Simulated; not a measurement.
**Ti5Te4 (database structure): how the settings move a single-point run**

How sensitive is a single-point run of Ti5Te4 (database structure) to its settings? A reference run comes first, then four runs with altered input.

Method: reference: DFT PBE, plane waves, PAW, scalar-relativistic, no spin polarisation.

### Step 1. The system as given

Symmetry: I4/m, No. 87, tetragonal system. The conventional cell has a = 10.194 Å, b = 10.194 Å, c = 3.783 Å, α = 90.00°, β = 90.00°, γ = 90.00°. Around Te (site symmetry m) lie 6 Ti at 2.78 to 2.91 Å. Around Ti (site symmetry 4/m) lie 4 Te at 2.91 Å and 8 Ti at 2.96 Å. Ti (site symmetry m) has 5 Te at 2.78 to 2.83 Å and 2 Ti at 2.96 Å as nearest neighbours.

As a file:

```cif
data_structure
_symmetry_space_group_name_H-M 'I4/m'
_symmetry_Int_Tables_number 87
_cell_length_a 10.1945
_cell_length_b 10.1945
_cell_length_c 3.7833
_cell_angle_alpha 90.000
_cell_angle_beta 90.000
_cell_angle_gamma 90.000
_cell_volume 393.19
loop_
_atom_site_label
_atom_site_type_symbol
_atom_site_symmetry_multiplicity
_atom_site_Wyckoff_symbol
_atom_site_fract_x
_atom_site_fract_y
_atom_site_fract_z
_atom_site_occupancy
Te1 Te 8 h 0.55890 0.77970 0.50000 1
Ti1 Ti 2 a 0.00000 0.00000 0.00000 1
Ti2 Ti 8 h 0.81440 0.87520 0.50000 1
```

### Step 2. Baseline

Contents of input.yaml:

```yaml
crystal:
  lattice:
    - [0.0, 0.0, 3.783306]
    - [5.097233, -5.097233, 1.891653]
    - [5.097233, 5.097233, -1.891653]
  atoms:
    - { symbol: Te, position: [0.2797, 0.7792, 0.3386] }
    - { symbol: Te, position: [0.0589, 0.6614, 0.7792] }
    - { symbol: Te, position: [0.7203, 0.2208, 0.6614] }
    - { symbol: Te, position: [0.9411, 0.3386, 0.2208] }
    - { symbol: Ti, position: [0.0, 0.0, 0.0] }
    - { symbol: Ti, position: [0.3752, 0.9392, 0.6896] }
    - { symbol: Ti, position: [0.3144, 0.3104, 0.9392] }
    - { symbol: Ti, position: [0.6248, 0.0608, 0.3104] }
    - { symbol: Ti, position: [0.6856, 0.6896, 0.0608] }
  symmetry: { tolerance: 0.0003 }
kpoints:
  mp_grid: { grid: [5, 5, 5], shift: [0, 0, 0] }
magnetization:
  spin_polarized: false
scf:
  occupations: { method: gaussian, width: 0.0178 }
hamiltonian:
  pseudopotentials: { kind: paw }
  xc: pbe
basis:
  ecutwfc: 420
output:
  forces: true
  stress: true
  eigenvalues: true
  write_density: true
  write_potential: true
  elf: true
  volumetric_format: npy
```

The run is started by

```
dft run input.yaml --threads 1 --pin off --max-ram 2560MiB --backend cpu --events-out ev --progress --plain --runs-dir out
```

The program printed, cut to the lines that bear on the results:

```text
Warning: RAYON_NUM_THREADS=1 ignored (pool sized by the plan → 1); use --threads N
[...]
Pseudopotentials: kind: paw
Pseudopotential: Te, paw, valence charge 16, recommended cutoff 420 eV (normal), Te.paw
Pseudopotential: Ti, paw, valence charge 12, recommended cutoff 420 eV (normal), Ti.paw
Functional definition: PBE
[...]
Crystal: 9 atoms, lattice volume = 196.594 Å³
Basis set: ecut = 420 eV, 3863 PW (Γ), exchange–correlation on 54×100×100 points (8 copies of the dense FFT grid, shifted against one another)
Bands: 75, of which v1, the nominal top of the filled ones, is band 62 counted from 1 (61 counted from 0)
Symmetry: 8 space group operations
Space group: I4/m (ITA 87), of the structure as read, at distance tolerance 1.7e-3 Å
k-points: 21 of 125
[...]
SCF iter   1: F=—  HF=-40424.344170 eV  |F-HF|=—  |Δ(HF+E_count)|=         —  Δρ=3.73e-3  dr2=1.69e-2  ethr=1.77e-3  ⟨swp⟩=7.4  Hψ=6343  notcnv=0  defer=1
[...]
SCF iter   7: F=-40424.340702 eV  HF=-40424.340702 eV  |F-HF|=1.80e-9  |Δ(HF+E_count)|=   1.55e-8  Δρ=2.07e-6  dr2=6.16e-9  ethr=8.06e-11  ⟨swp⟩=14.2  Hψ=9797  notcnv=0
[...]
SCF converged after 7 iterations
Free energy (F): -40424.340702 eV
[...]
E sigma→0 (E₀):  -40424.340043 eV
Entropy (-TS):   -0.001319 eV (-0.147 meV/atom)
Fermi energy:    12.758217 eV
[...]
--- Forces (eV/Å), atoms counted from 1 ---
  atom   1  Te    -0.18725990    -0.03214403     0.00000000
  atom   2  Te     0.03214403    -0.18725990     0.00000000
  atom   3  Te     0.18725990     0.03214403     0.00000000
  atom   4  Te    -0.03214403     0.18725990     0.00000000
  atom   5  Ti    -0.00000000    -0.00000000    -0.00000000
  atom   6  Ti    -0.00494451     0.23558620     0.00000000
  atom   7  Ti    -0.23558620    -0.00494451     0.00000000
  atom   8  Ti     0.00494451    -0.23558620     0.00000000
[...]
--- Stress (GPa, compression-positive) ---
       -0.049180       0.000000       0.000000
       -0.000000      -0.049180       0.000000
       -0.000000       0.000000      -1.423034
  P = ⅓ Tr σ = -0.5071 GPa (-5.071 kbar)
--- Band table (eV; the first three rows and the last of 21) ---
[...]
```

Run time: 30 s. Hardware: 1 thread of Arm Neoverse V1, shared host; peak memory 0.55 GiB.

### Step 3. Changed: symmetry.detect false, occupations.method tetrahedron_uncorrected, pseudopotentials.source jth, tolerance left out, width left out

input.yaml: that of step 2 with these lines changed.

```diff
@@ -15,3 +15,3 @@
     - { symbol: Ti, position: [0.6856, 0.6896, 0.0608] }
-  symmetry: { tolerance: 0.0003 }
+  symmetry: { detect: false }
 kpoints:
@@ -21,5 +21,5 @@
 scf:
-  occupations: { method: gaussian, width: 0.0178 }
+  occupations: { method: tetrahedron_uncorrected }
 hamiltonian:
-  pseudopotentials: { kind: paw }
+  pseudopotentials: { kind: paw, source: jth }
   xc: pbe
@@ -31,5 +31 @@
   eigenvalues: true
-  write_density: true
-  write_potential: true
-  elf: true
-  volumetric_format: npy
```

The run is started by

```
dft run input.yaml --threads 1 --pin off --max-ram 2560MiB --backend cpu --events-out ev --progress --plain --runs-dir out
```

The program printed, cut to the lines that bear on the results:

```text
Warning: basis.ecutwfc = 420 eV is below the records' recommended 1230 eV, and the density's cutoff is lower with it unless basis.ecutrho_ratio is high enough to keep the records' density cutoff: compare with a run at a higher cutoff
Warning: <dir> the checks of this Te dataset prove no rule for summing its radial tables, as where they were carried onto another mesh than they were made on, and Gregory's rule is taken, under which a leading mesh point left out moves its sums only by what lay on the interval it spanned. [...]
Warning: <dir> the checks of this Ti dataset prove no rule for summing its radial tables, as where they were carried onto another mesh than they were made on, and Gregory's rule is taken, under which a leading mesh point left out moves its sums only by what lay on the interval it spanned. [...]
Warning: RAYON_NUM_THREADS=1 ignored (pool sized by the plan → 1); use --threads N
band count auto-derived: 52 (N_el = 84.0; filled up to band 42; 51 by the electrons, moments and atoms)
[...]
Pseudopotentials: kind: paw
Pseudopotential: Te, paw, valence charge 6, recommended cutoff 540 eV (normal), Te.paw
Pseudopotential: Ti, paw, valence charge 12, recommended cutoff 1230 eV (normal), Ti.paw
Functional definition: PBE
[...]
Bands: 52, of which v1, the nominal top of the filled ones, is band 42 counted from 1 (41 counted from 0)
Symmetry: 1 space group operations
k-points: 63 of 125 (time reversal used)
[...]
SCF iter   1: F=—  HF=-32242.952862 eV  |F-HF|=—  |Δ(HF+E_count)|=         —  Δρ=8.05e-2  dr2=4.02e1  ethr=3.10e-3  ⟨swp⟩=8.6  Hψ=17845  notcnv=0  defer=15
[...]
SCF iter  18: F=-32236.736819 eV  HF=-32236.736819 eV  |F-HF|=5.43e-8  |Δ(HF+E_count)|=  7.57e-10  Δρ=3.33e-6  dr2=5.70e-8  ethr=1.19e-10  ⟨swp⟩=4.9  Hψ=10092  notcnv=0
[...]
SCF converged after 18 iterations
Free energy (F): -32236.736819 eV
[...]
E sigma→0 (E₀):  -32236.736819 eV
Entropy (-TS):   -0.002210 eV (-0.246 meV/atom)
Fermi energy:    10.991371 eV
[...]
--- Forces (eV/Å), atoms counted from 1 ---
  atom   1  Te    -0.19120765     0.02858718    -0.00000041
  atom   2  Te    -0.02855674    -0.19123829     0.00000032
  atom   3  Te     0.19117836    -0.02854985     0.00000042
  atom   4  Te     0.02857917     0.19120424    -0.00000035
  atom   5  Ti    -0.00012907    -0.00004923     0.00000001
  atom   6  Ti     0.00859675     0.24667277     0.00001747
  atom   7  Ti    -0.24660381     0.00859119    -0.00003433
  atom   8  Ti    -0.00857061    -0.24659022    -0.00001748
[...]
--- Stress (GPa, compression-positive) ---
        0.535620       0.000018      -0.000017
        0.000019       0.535583      -0.000100
       -0.000016      -0.000100      -0.853150
  P = ⅓ Tr σ = 0.0727 GPa (0.727 kbar)
--- Band table (eV; the first three rows and the last of 63) ---
[...]
```

It took 2.3 min on 1 thread of Arm Neoverse V1, shared host; peak memory 0.62 GiB.

Total energies don't compare across a change of potentials; the pressure goes from -0.5 to 0.1 GPa. The smearing changed too. The cutoff is far under what these potentials recommend, so these values carry a basis error that can be large.

### Step 4. Variant: xc rpbe

input.yaml: that of step 2 with these lines changed.

```diff
@@ -24,3 +24,3 @@
   pseudopotentials: { kind: paw }
-  xc: pbe
+  xc: rpbe
 basis:
@@ -31,5 +31 @@
   eigenvalues: true
-  write_density: true
-  write_potential: true
-  elf: true
-  volumetric_format: npy
```

The run is started by

```
dft run input.yaml --threads 1 --pin off --max-ram 2560MiB --backend cpu --events-out ev --progress --plain --runs-dir out
```

The program printed, cut to the lines that bear on the results:

```text
Warning: RAYON_NUM_THREADS=1 ignored (pool sized by the plan → 1); use --threads N
[...]
Pseudopotentials: kind: paw
Pseudopotential: Te, paw, valence charge 16, recommended cutoff 420 eV (normal), Te.paw
Pseudopotential: Ti, paw, valence charge 12, recommended cutoff 420 eV (normal), Ti.paw
Functional definition: RPBE
[...]
Crystal: 9 atoms, lattice volume = 196.594 Å³
Basis set: ecut = 420 eV, 3863 PW (Γ), exchange–correlation on 54×100×100 points (8 copies of the dense FFT grid, shifted against one another)
Bands: 75, of which v1, the nominal top of the filled ones, is band 62 counted from 1 (61 counted from 0)
Symmetry: 8 space group operations
Space group: I4/m (ITA 87), of the structure as read, at distance tolerance 1.7e-3 Å
k-points: 21 of 125
[...]
SCF iter   1: F=—  HF=-40481.382450 eV  |F-HF|=—  |Δ(HF+E_count)|=         —  Δρ=4.05e-3  dr2=2.12e-2  ethr=1.77e-3  ⟨swp⟩=7.5  Hψ=6352  notcnv=0  defer=1
[...]
SCF converged after 7 iterations
Free energy (F): -40481.381251 eV
[...]
E sigma→0 (E₀):  -40481.380544 eV
Entropy (-TS):   -0.001415 eV (-0.157 meV/atom)
Fermi energy:    12.873180 eV
[...]
--- Forces (eV/Å), atoms counted from 1 ---
  atom   1  Te    -0.21356222     0.06766070     0.00000000
  atom   2  Te    -0.06766070    -0.21356222     0.00000000
  atom   3  Te     0.21356222    -0.06766070     0.00000000
  atom   4  Te     0.06766070     0.21356222     0.00000000
  atom   5  Ti    -0.00000000    -0.00000000     0.00000000
  atom   6  Ti    -0.02466803     0.21759598     0.00000000
  atom   7  Ti    -0.21759598    -0.02466803     0.00000000
  atom   8  Ti     0.02466803    -0.21759598     0.00000000
[...]
--- Stress (GPa, compression-positive) ---
        2.332869       0.000000      -0.000000
       -0.000000       2.332869       0.000000
        0.000000      -0.000000       0.906077
  P = ⅓ Tr σ = 1.8573 GPa (18.573 kbar)
--- Band table (eV; the first three rows and the last of 21) ---
[...]
```

Run time: 21 s. Hardware: 1 thread of Arm Neoverse V1, shared host; peak memory 0.56 GiB.

After a change of functional the difference of the totals has no physical meaning; the pressure goes from -0.5 to 1.9 GPa. At this fixed cell a higher pressure means that this functional prefers a larger volume than the reference.

### Step 5. Variant: starting moments, spin_polarized true, occupations.method fermi_dirac, occupations.width 0.001, pseudopotentials.kind nc, pseudopotentials.accuracy standard

Contents of input.yaml:

```yaml
crystal:
  lattice:
    - [0.0, 0.0, 3.783306]
    - [5.097233, -5.097233, 1.891653]
    - [5.097233, 5.097233, -1.891653]
  atoms:
    - { symbol: Te, position: [0.2797, 0.7792, 0.3386], spin: 1.0 }
    - { symbol: Te, position: [0.0589, 0.6614, 0.7792], spin: -2.0 }
    - { symbol: Te, position: [0.7203, 0.2208, 0.6614], spin: 0.5 }
    - { symbol: Te, position: [0.9411, 0.3386, 0.2208], spin: -1.0 }
    - { symbol: Ti, position: [0.0, 0.0, 0.0], spin: 0.5 }
    - { symbol: Ti, position: [0.3752, 0.9392, 0.6896], spin: 0.5 }
    - { symbol: Ti, position: [0.3144, 0.3104, 0.9392], spin: 1.0 }
    - { symbol: Ti, position: [0.6248, 0.0608, 0.3104], spin: 1.0 }
    - { symbol: Ti, position: [0.6856, 0.6896, 0.0608], spin: 4.0 }
  symmetry: { tolerance: 0.0003 }
kpoints:
  mp_grid: { grid: [5, 5, 5], shift: [0, 0, 0] }
magnetization:
  spin_polarized: true
scf:
  occupations: { method: fermi_dirac, width: 0.001 }
hamiltonian:
  pseudopotentials: { kind: nc, accuracy: standard }
  xc: pbe
basis:
  ecutwfc: 420
output:
  forces: true
  stress: true
  eigenvalues: true
```

The run is started by

```
dft run input.yaml --threads 1 --pin off --max-ram 2560MiB --backend cpu --events-out ev --progress --plain --runs-dir out
```

The program printed, cut to the lines that bear on the results:

```text
Warning: basis.ecutwfc = 420 eV is below the records' recommended 1142.878222 eV, and the density's cutoff is lower with it unless basis.ecutrho_ratio is high enough to keep the records' density cutoff: compare with a run at a higher cutoff
Warning: RAYON_NUM_THREADS=1 ignored (pool sized by the plan → 1); use --threads N
[...]
Pseudopotentials: kind: nc
Pseudopotential: Te, nc, valence charge 16, recommended cutoff 1120 eV (normal), Te.nc.paw (PseudoDojo's, or run here from an input of PseudoDojo's; its table is named by hamiltonian.pseudopotentials.accuracy)
Pseudopotential: Ti, nc, valence charge 12, recommended cutoff 1142.878222 eV (normal), Ti.nc.paw (PseudoDojo's, or run here from an input of PseudoDojo's; its table is named by hamiltonian.pseudopotentials.accuracy)
Functional definition: PBE
[...]
Crystal: 9 atoms, lattice volume = 196.594 Å³
Basis set: ecut = 420 eV, 3863 PW (Γ), exchange–correlation on 54×100×100 points (8 copies of the dense FFT grid, shifted against one another)
[...]
SCF converged after 28 iterations
Magnetization: 0.1753 μB (62.0877 up, 61.9123 down)
Absolute magnetization: 0.1827 μB (∫|ρ↑−ρ↓|)
Spin contamination: 0.0003 ħ² per cell (⟨S²⟩ above its minimum at these occupations)
[...]
Free energy (F): -19153.335968 eV
[...]
E sigma→0 (E₀):  -19153.335926 eV
Entropy (-TS):   -0.000085 eV (-0.009 meV/atom)
Fermi energy:    13.670156 eV
[...]
--- Forces (eV/Å), atoms counted from 1 ---
  atom   1  Te    -0.16583887     0.06819992     0.00000000
  atom   2  Te    -0.06820135    -0.16583543     0.00000000
  atom   3  Te     0.16583893    -0.06819097     0.00000000
  atom   4  Te     0.06820259     0.16582767     0.00000000
  atom   5  Ti    -0.00000984    -0.00001118     0.00000000
  atom   6  Ti     0.03876294    -0.18270247     0.00000000
  atom   7  Ti     0.18273111     0.03879191     0.00000000
  atom   8  Ti    -0.03875638     0.18270957     0.00000000
[...]
--- Stress (GPa, compression-positive) ---
       -5.534480       0.000039       0.000000
        0.000039      -5.534828       0.000000
        0.000000       0.000000      -6.081387
  P = ⅓ Tr σ = -5.7169 GPa (-57.169 kbar)
--- Band table (eV; the first three rows and the last of 78) ---
[...]
```

Run time: 6.3 min. Hardware: 1 thread of Arm Neoverse V1, shared host; peak memory 0.85 GiB.

Total energies don't compare across a change of potentials; the pressure goes from -0.5 to -5.7 GPa, the absolute moment goes from 0.00 to 0.18 μB and the largest force goes from 0.24 to 0.19 eV/Å. The spin polarisation and smearing changed too. The cutoff is far under what these potentials recommend, so these values carry a basis error that can be large.

### Step 6. Variant: lower_state_search standard, chi_scale 0.0

input.yaml: that of step 2 with these lines changed.

```diff
@@ -22,2 +22,4 @@
   occupations: { method: gaussian, width: 0.0178 }
+  lower_state_search: standard
+  initial_density: { chi_scale: 0.0 }
 hamiltonian:
```

The run is started by

```
dft run input.yaml --threads 1 --pin off --max-ram 2560MiB --backend cpu --events-out ev --progress --plain --runs-dir out
```

The program printed, cut to the lines that bear on the results:

```text
Warning: RAYON_NUM_THREADS=1 ignored (pool sized by the plan → 1); use --threads N
[...]
Pseudopotentials: kind: paw
Pseudopotential: Te, paw, valence charge 16, recommended cutoff 420 eV (normal), Te.paw
Pseudopotential: Ti, paw, valence charge 12, recommended cutoff 420 eV (normal), Ti.paw
Functional definition: PBE
[...]
Crystal: 9 atoms, lattice volume = 196.594 Å³
Basis set: ecut = 420 eV, 3863 PW (Γ), exchange–correlation on 54×100×100 points (8 copies of the dense FFT grid, shifted against one another)
Bands: 75, of which v1, the nominal top of the filled ones, is band 62 counted from 1 (61 counted from 0)
Symmetry: 8 space group operations
Space group: I4/m (ITA 87), of the structure as read, at distance tolerance 1.7e-3 Å
k-points: 21 of 125
[...]
SCF iter   1: F=—  HF=-40427.352718 eV  |F-HF|=—  |Δ(HF+E_count)|=         —  Δρ=4.86e-2  dr2=2.48e1  ethr=3.10e-3  ⟨swp⟩=6.2  Hψ=5853  notcnv=0  defer=2
[...]
SCF converged after 11 iterations
Free energy (F): -40424.340702 eV
[...]
E sigma→0 (E₀):  -40424.340043 eV
Entropy (-TS):   -0.001319 eV (-0.147 meV/atom)
Fermi energy:    12.758201 eV
[...]
--- Forces (eV/Å), atoms counted from 1 ---
  atom   1  Te    -0.18726158    -0.03213475     0.00000000
  atom   2  Te     0.03213475    -0.18726158    -0.00000000
  atom   3  Te     0.18726158     0.03213475     0.00000000
  atom   4  Te    -0.03213475     0.18726158     0.00000000
  atom   5  Ti    -0.00000000    -0.00000000     0.00000000
  atom   6  Ti    -0.00492918     0.23558742     0.00000000
  atom   7  Ti    -0.23558742    -0.00492918     0.00000000
  atom   8  Ti     0.00492918    -0.23558742     0.00000000
[...]
--- Stress (GPa, compression-positive) ---
       -0.049171      -0.000000      -0.000000
        0.000000      -0.049171       0.000000
       -0.000000       0.000000      -1.423079
  P = ⅓ Tr σ = -0.5071 GPa (-5.071 kbar)
--- Band table (eV; the first three rows and the last of 21) ---
[...]
```

It took 30 s on 1 thread of Arm Neoverse V1, shared host; peak memory 0.53 GiB.

The changed input (search for lower states and start) leaves the energy the same to the digits printed. Cost: 11 SCF cycles against 7.

### Step 7. Side by side

```csv
run,ending,energy change,pressure (GPa),gap (eV),abs. moment (μB),force (eV/Å),cycles,time
reference,converged,0,-0.5,0.00,0.00,0.24,7,30 s
"1: symmetry.detect false, occupations.method tetrahedron_uncorrected, pseudopotentials.source jth, tolerance left out, width left out",converged,not comparable,0.1,0.00,0.00,0.25,18,2.3 min
2: xc rpbe,converged,not comparable,1.9,0.00,0.00,0.22,7,21 s
"3: starting moments, spin_polarized true, occupations.method fermi_dirac, occupations.width 0.001, pseudopotentials.kind nc, pseudopotentials.accuracy standard",converged,not comparable,-5.7,-,0.18,0.19,28,6.3 min
"4: lower_state_search standard, chi_scale 0.0",converged,0.0 meV/atom,-0.5,0.00,0.00,0.24,11,30 s
```

Times don't compare one to one where runs were asked for different outputs or read a saved state (see the inputs); cycles may leave out searches for a lower state.

Residual by cycle in the longest SCF loop of each run; runs are numbered as in the table. The quantity is the density residual dr2, in eV.

```csv
cycle,reference,run 1,run 2,run 3,run 4
1,0.0169,40.2,0.0212,76.8,24.8
3,2.8e-4,8.56,5.1e-4,1.87,0.546
6,1.6e-7,0.0746,2.3e-7,0.021,0.00149
8,-,0.0182,-,0.00335,1.7e-5
11,-,1.3e-4,-,0.00624,1.3e-8
13,-,1.8e-5,-,0.0042,-
16,-,3.0e-7,-,0.00111,-
18,-,5.7e-8,-,9.9e-6,-
21,-,-,-,7.5e-6,-
23,-,-,-,4.1e-7,-
26,-,-,-,2.3e-8,-
28,-,-,-,8.4e-10,-
```

**Reading.** «lower_state_search standard, chi_scale 0.0» leaves the energy as it was. Runs 1 and 3 ran under the cutoff that the potentials recommend, as the log warns, so basis error is mixed into their values, and swamps them where the cutoff is far short.

Caveats on the reference run: it is run without spin, though an odd electron count or open d shells could carry moments; its mesh is coarse for a cell with so small a gap or none.
